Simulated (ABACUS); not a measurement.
# MgAl2C2 (P-3m1) in ABACUS: reference runs

How does MgAl2C2 come out in PBE? The cell is run as given and disturbed.

All numbers are computed with ABACUS 3.10.1; they aren't measurements. Logs are shortened: lines on timing, memory, paths and dates and some standing lists are left out, and cuts for length are marked.

### 1 The structure

Symmetry: P-3m1, No. 164, trigonal system. Conventional cell: a = 3.377 Å, b = 3.377 Å, c = 5.817 Å, α = 90.00°, β = 90.00°, γ = 120.00°. Al (site symmetry 3m) has 4 C at 2.06 to 2.08 Å as nearest neighbours. Around Mg (site symmetry -3m) lie 6 C at 2.49 Å. C (site symmetry 3m) is surrounded by 4 Al at 2.06 to 2.08 Å.

### 2 Single point, PBE

File INPUT:

```
INPUT_PARAMETERS
suffix              MgAl2C2
calculation         scf
basis_type          pw
pseudo_dir          ./
symmetry            1
dft_functional      pbe
ecutwfc             84
pseudo_rcut         10
nspin               1
nbands              16
ks_solver           dav
smearing_method     fd
smearing_sigma      0.00367493
scf_thr             1e-08
scf_nmax            100
mixing_type         broyden
mixing_beta         0.7
cal_force           1
cal_stress          1
out_chg             1
out_pot             2
out_elf             1
```

File STRU:

```
ATOMIC_SPECIES
Al 26.9815 Al.upf
Mg 24.3050 Mg.upf
C 12.0110 C.upf

LATTICE_CONSTANT
1.8897261246

LATTICE_VECTORS
3.3770000000 0.0000000000 0.0000000000
-1.6885000000 2.9245677886 0.0000000000
0.0000000000 0.0000000000 5.8170000000

ATOMIC_POSITIONS
Direct

Al
0.0
2
0.6666666667 0.3333333333 0.6227000000 1 1 1
0.3333333333 0.6666666667 0.3773000000 1 1 1

Mg
0.0
1
0.0000000000 0.0000000000 0.0000000000 1 1 1

C
0.0
2
0.6666666667 0.3333333333 0.2654000000 1 1 1
0.3333333333 0.6666666667 0.7346000000 1 1 1
```

File KPT:

```
K_POINTS
0
Gamma
9 9 5 0 0 0
```

Potentials or basis: PseudoDojo NC SR 0.4.1 PBE standard, plane waves.

On the command line:

```console
OMP_NUM_THREADS=1 mpirun -np 4 abacus > log
```

running log:

```text
ABACUS v3.10.1

               Atomic-orbital Based Ab-initio Computation at UStc

 ------------------------------------------------------------------------------------

 READING GENERAL INFORMATION
                           global_out_dir = OUT.MgAl2C2/
                           global_in_card = INPUT
                               pseudo_dir = ./
                              orbital_dir =
                                    DSIZE = 4
                                    GSIZE = 1

 READING UNITCELL INFORMATION
                                    ntype = 3
                  lattice constant (Bohr) = 1.88973
              lattice constant (Angstrom) = 1

 READING ATOM TYPE 1
                               atom label = Al
                      L=0, number of zeta = 1
                      L=1, number of zeta = 1
                      L=2, number of zeta = 1
             number of atom for this type = 2

 READING ATOM TYPE 2
                               atom label = Mg
                      L=0, number of zeta = 1
                      L=1, number of zeta = 1
                      L=2, number of zeta = 1
             number of atom for this type = 1

 READING ATOM TYPE 3
                               atom label = C
                      L=0, number of zeta = 1
                      L=1, number of zeta = 1
                      L=2, number of zeta = 1
             number of atom for this type = 2

                        TOTAL ATOM NUMBER = 5
DIRECT COORDINATES
    atom                   x                   y                   z     mag                  vx                  vy                  vz
taud_Al1            0.6666666667        0.3333333333        0.6227000000  0.0000        0.0000000000        0.0000000000        0.0000000000
taud_Al2            0.3333333333        0.6666666667        0.3773000000  0.0000        0.0000000000        0.0000000000        0.0000000000
taud_Mg1            0.0000000000        0.0000000000        0.0000000000  0.0000        0.0000000000        0.0000000000        0.0000000000
taud_C1            0.6666666667        0.3333333333        0.2654000000  0.0000        0.0000000000        0.0000000000        0.0000000000
taud_C2            0.3333333333        0.6666666667        0.7346000000  0.0000        0.0000000000        0.0000000000        0.0000000000

                          Volume (Bohr^3) = 387.693
                             Volume (A^3) = 57.4502

 Lattice vectors: (Cartesian coordinate: in unit of a_0)
               +3.377                  +0                  +0
              -1.6885            +2.92457                  +0
                   +0                  +0              +5.817
 Reciprocal vectors: (Cartesian coordinate: in unit of 2 pi/a_0)
            +0.296121           +0.170965                  -0
                   -0           +0.341931                  -0
                   +0                  -0            +0.17191
 The esolver type has been set to : ksdft_pw

                PAO radial cut off (Bohr) = 10

 Read in pseudopotential file is Al.upf
                     pseudopotential type = NC
          exchange-correlation functional = PBE
                 nonlocal core correction = 1
                        valence electrons = 3
                                     lmax = 2
                           number of zeta = 2
                     number of projectors = 6
                           L of projector = 0
[... 5 lines left out ...]
                PAO radial cut off (Bohr) = 10

 Read in pseudopotential file is Mg.upf
                     pseudopotential type = NC
          exchange-correlation functional = PBE
                 nonlocal core correction = 0
                        valence electrons = 10
                                     lmax = 1
                           number of zeta = 3
                     number of projectors = 4
                           L of projector = 0
                           L of projector = 0
                           L of projector = 1
                           L of projector = 1
                PAO radial cut off (Bohr) = 10

 Read in pseudopotential file is C.upf
                     pseudopotential type = NC
          exchange-correlation functional = PBE
                 nonlocal core correction = 1
                        valence electrons = 4
                                     lmax = 1
                           number of zeta = 2
                     number of projectors = 4
                           L of projector = 0
                           L of projector = 0
                           L of projector = 1
                           L of projector = 1
     initial pseudo atomic orbital number = 21

 SETUP THE ELECTRONS NUMBER
            electron number of element Al = 3
      total electron number of element Al = 6
            electron number of element Mg = 10
      total electron number of element Mg = 10
             electron number of element C = 4
       total electron number of element C = 8
            AUTOSET number of electrons:  = 24
                           occupied bands = 12
                                   NBANDS = 16
                                   NLOCAL = 45

%%%%%%%%%%%%%%%%%%%%%%%%%%%%%%%%%%%%%%%%%%%%%%%%%%%%%%%%%%%%%%%%%%%%%%%%%%%%%%%%%%%%%%%%%%%%%%%%%%%%%%%%%%
 Warning: the number of valence electrons in pseudopotential > 2 for Mg: [Ne] 3s2
 Pseudopotentials with additional electrons can yield (more) accurate outcomes, but may be less efficient.
 If you're confident that your chosen pseudopotential is appropriate, you can safely ignore this warning.
%%%%%%%%%%%%%%%%%%%%%%%%%%%%%%%%%%%%%%%%%%%%%%%%%%%%%%%%%%%%%%%%%%%%%%%%%%%%%%%%%%%%%%%%%%%%%%%%%%%%%%%%%%

 SETUP THE PLANE WAVE BASIS
 energy cutoff for charge/potential (unit:Ry) = 336
            fft grid for charge/potential = [ 40, 40, 72 ]
                        fft grid division = [ 1, 1, 1 ]
        big fft grid for charge/potential = [ 40, 40, 72 ]
                                     nbxx = 28800
                                     nrxx = 28800

 SETUP PLANE WAVES FOR CHARGE/POTENTIAL
[... 61 lines left out ...]
                                       C6 = 0
                                       S1 = 3
                                       S3 = 0
                                       S4 = 0
                                       S6 = 2
               POINT GROUP IN SPACE GROUP = D_3d

 SETUP K-POINTS
                                    nspin = 1
                   Input type of k points = Monkhorst-Pack(Gamma)
                                   nkstot = 405
                       right hand lattice = 1
(for reciprocal lattice: )
                             BRAVAIS TYPE = 4
                     BRAVAIS LATTICE NAME = 04. Hexagonal cell
                                    ibrav = 4
                       right hand lattice = 1
(for k-lattice: )
                             BRAVAIS TYPE = 4
                     BRAVAIS LATTICE NAME = 04. Hexagonal cell
                                    ibrav = 4
                       right hand lattice = 1
                        ROTATION MATRICES = 24
                               nkstot_ibz = 50
K-POINTS REDUCTION ACCORDING TO SYMMETRY
     IBZ    DIRECT_X    DIRECT_Y    DIRECT_Z  WEIGHT  ibz2bz
       1  0.00000000  0.00000000  0.00000000  0.0025       0
       2 -0.11111111  0.11111111  0.00000000  0.0148       1
       3 -0.22222222  0.22222222  0.00000000  0.0148       2
       4 -0.33333333  0.33333333  0.00000000  0.0148       3
       5 -0.44444444  0.44444444  0.00000000  0.0148       4
       6 -0.11111111  0.22222222  0.00000000  0.0148      10
[... 22 lines left out ...]
      29  0.44444444  0.33333333  0.20000000  0.0296     102
      30  0.33333333  0.44444444  0.20000000  0.0296     103
[... 20 further k points ...]

                               nkstot now = 50
[... K-POINTS DIRECT COORDINATES: 50 rows ...]

           k-point number in this process = 50
       minimum distributed K point number = 50
[... stars of the k points ...]

[... K-POINTS CARTESIAN COORDINATES: 50 rows ...]

[... K-POINTS DIRECT COORDINATES: 50 rows ...]

 SETUP PLANE WAVES FOR WAVE FUNCTIONS
     energy cutoff for wavefunc (unit:Ry) = 84
              fft grid for wave functions = [ 40, 40, 72 ]
                    number of plane waves = 6677
                         number of sticks = 283

 PARALLEL PW FOR WAVE FUNCTIONS
     PROC   COLUMNS(POT)             PW
        1             70           1666
        2             71           1671
        3             71           1671
        4             71           1669
 --------------- sum -------------------
        4            283           6677

 SETUP NONLOCAL PSEUDOPOTENTIALS IN PLANE WAVE BASIS
 Al non-local projectors:
 projector 1 L=0
 projector 2 L=0
 projector 3 L=1
 projector 4 L=1
 projector 5 L=2
 projector 6 L=2
 Mg non-local projectors:
 projector 1 L=0
 projector 2 L=0
 projector 3 L=1
 projector 4 L=1
 C non-local projectors:
 projector 1 L=0
 projector 2 L=0
 projector 3 L=1
 projector 4 L=1
      TOTAL NUMBER OF NONLOCAL PROJECTORS = 60

 Init Non-Local PseudoPotential table :
 Init Non-Local-Pseudopotential done.

                                     npwx = 1274

 Make real space PAO into reciprocal space.
       max mesh points in Pseudopotential = 1001
     dq(describe PAO in reciprocal space) = 0.01
                                    max q = 1104

 number of pseudo atomic orbitals for Al is 2
WARNING: norm of atomic wavefunction # 1 of atomic type Al is 0.99999, renormalized
WARNING: norm of atomic wavefunction # 2 of atomic type Al is 0.998797, renormalized

 number of pseudo atomic orbitals for Mg is 3
WARNING: norm of atomic wavefunction # 3 of atomic type Mg is 0.9998, renormalized

 number of pseudo atomic orbitals for C is 2
WARNING: norm of atomic wavefunction # 2 of atomic type C is 0.999989, renormalized

 -------------------------------------------
 SELF-CONSISTENT
 -------------------------------------------
                                 init_chg = atomic

 PW ALGORITHM --------------- ION=   1  ELEC=   1--------------------------------

 Density error is 0.961262902207
                          Error Threshold = 0.01
----------------------------------------------------------
     Energy           Rydberg                 eV
----------------------------------------------------------
 E_KohnSham     -151.8260137158      -2065.6988911615
 E_Harris       -152.2756903152      -2071.8170551698
 E_Fermi        0.5778828022         7.8624988866
----------------------------------------------------------
[... 75 lines left out ...]
 Density error is 8.85080695601e-09
                          Error Threshold = 1.85169757033e-10
----------------------------------------------------------
     Energy           Rydberg                 eV
----------------------------------------------------------
 E_KohnSham     -152.1461723415      -2070.0548727338
 E_KS(sigma->0) -152.1461723413      -2070.0548727314
 E_Harris       -152.1463088380      -2070.0567298651
 E_band         -20.3889437796       -277.4058116036
 E_one_elec     -85.6383592229       -1165.1696528028
 E_Hartree      49.9518670180        679.6300171826
 E_xc           -29.0247843620       -394.9024505448
 E_Ewald        -87.4348957741       -1189.6127865640
 E_entropy(-TS) -0.0000000004        -0.0000000049
 E_descf        0.0000000000         0.0000000000
 E_exx          0.0000000000         0.0000000000
 E_Fermi        0.6845047005         9.3131642346
----------------------------------------------------------

 charge density convergence is achieved
 final etot is -2070.0548727 eV
 EFERMI = 9.3131642346 eV
The vacuum level is 2.9981801865 eV

 STATE ENERGY(eV) AND OCCUPATIONS    NSPIN == 1
 1/50 kpoint (Cartesian) = 0.0000 0.0000 0.0000 (1274 pws)
       1       -66.6499     0.00493827
       2       -33.4121     0.00493827
       3       -33.4058     0.00493827
       4       -33.4058     0.00493827
       5       -4.91729     0.00493827
       6       -2.16867     0.00493827
[... 8 lines left out ...]
      15        15.1380    1.25774e-53
      16        15.1380    1.25774e-53
[... 76 lines left out ...]
       3       -33.4099      0.0296296
       4       -33.4070      0.0296296
       5       -4.41009      0.0296296
       6       -1.82587      0.0296296
[... 8 lines left out ...]
      15        13.6768    3.71140e-40
      16        15.1813    3.17342e-53

[... levels at 44 further k points ...]

------------------------------------------------------------------------------------------
 TOTAL-FORCE (eV/Angstrom)
------------------------------------------------------------------------------------------
                       Al1         0.0000000000         0.0000000000         3.0716253954
                       Al2         0.0000000000         0.0000000000        -3.0716253954
                       Mg1         0.0000000000         0.0000000000         0.0000000000
                        C1         0.0000000000         0.0000000000         0.7944538759
                        C2         0.0000000000         0.0000000000        -0.7944538759
------------------------------------------------------------------------------------------

----------------------------------------------------------------
 TOTAL-STRESS (KBAR)
----------------------------------------------------------------
        39.1756176851        -0.0000000000         0.0000000000
        -0.0000000000        39.1756176846         0.0000000000
         0.0000000000        -0.0000000000        11.7127904463
----------------------------------------------------------------
 TOTAL-PRESSURE: 30.021342 KBAR

 --------------------------------------------
 !FINAL_ETOT_IS -2070.0548727338364188 eV
 --------------------------------------------
```

Run time: 15 s. Hardware: 4 MPI ranks of Intel Xeon 6975P-C (Granite Rapids), shared host; peak memory 0.32 GiB.

What came out:

```yaml
Free_energy: -2070.0549 eV
Pressure: 3.0 GPa
Largest_force: 3.072 eV/Å
Band_gap_on_the_k_mesh: 1.64 eV, indirect (least direct gap 2.58 eV)
```

Forces in eV/Å, atoms in the order of the input:
```
Al   0.000  0.000  3.072
Al   0.000  0.000 -3.072
Mg   0.000  0.000  0.000
C    0.000  0.000  0.794
C    0.000  0.000 -0.794
```

Caveat: there are fewer bands than atomic start orbitals, so a level may be missed at k points of high symmetry; an odd mesh through Γ misses points on the zone boundary, where band edges often lie; forces of over 1 eV/Å show positions far from the minimum, so gaps and moduli don't describe the material at rest. PBE gaps usually lie below the measured ones, often by a third to a half.

### 3 Single point, PBE (atoms moved at random, drawn with an rms of 0.05 Å)

INPUT is that of step 2.

File STRU:

```
ATOMIC_SPECIES
Al 26.9815 Al.upf
Mg 24.3050 Mg.upf
C 12.0110 C.upf

LATTICE_CONSTANT
1.8897261246

LATTICE_VECTORS
3.3770000000 0.0000000000 0.0000000000
-1.6885000000 2.9245677886 0.0000000000
0.0000000000 0.0000000000 5.8170000000

ATOMIC_POSITIONS
Direct

Al
0.0
2
0.6430100000 0.3083040000 0.6256240000 1 1 1
0.3296590000 0.6505570000 0.3731070000 1 1 1

Mg
0.0
1
0.0242020000 0.0222610000 0.0054130000 1 1 1

C
0.0
2
0.6610930000 0.3366680000 0.2647230000 1 1 1
0.3223390000 0.6570950000 0.7344620000 1 1 1
```

KPT is that of step 2.

Potentials or basis: PseudoDojo NC SR 0.4.1 PBE standard, plane waves.

On the command line:

```console
OMP_NUM_THREADS=1 mpirun -np 4 abacus > log
```

Wall time 54 s (4 MPI ranks of Intel Xeon 6975P-C (Granite Rapids), shared host); peak memory 0.6 GiB.

It converged, with:

```yaml
Free_energy: -2070.0984 eV
Pressure: 2.9 GPa
Largest_force: 2.934 eV/Å
Band_gap_on_the_k_mesh: 1.55 eV, indirect (least direct gap 2.59 eV)
```

Forces on the atoms (eV/Å):
```
Al   0.469  0.756  2.796
Al  -0.678  0.479 -2.395
Mg  -0.160 -0.275 -0.278
C    0.422 -0.569  0.720
C   -0.053 -0.391 -0.844
```

Stress tensor (GPa, compression positive):
```
 3.55 -1.50  0.41
-1.50  3.87  1.18
 0.41  1.18  1.20
```

Levels at points of the mesh, in eV from the valence-band top:
```tsv
k point	band 9	band 10	band 11	band 12	band 13	band 14	band 15	band 16
(0.00, 0.00, 0.00)	-0.99	-0.54	-0.13	0.00	3.25	4.54	6.48	6.60
```

Caveat: there are fewer bands than atomic start orbitals, so a level may be missed at k points of high symmetry; an odd mesh through Γ misses points on the zone boundary, where band edges often lie.
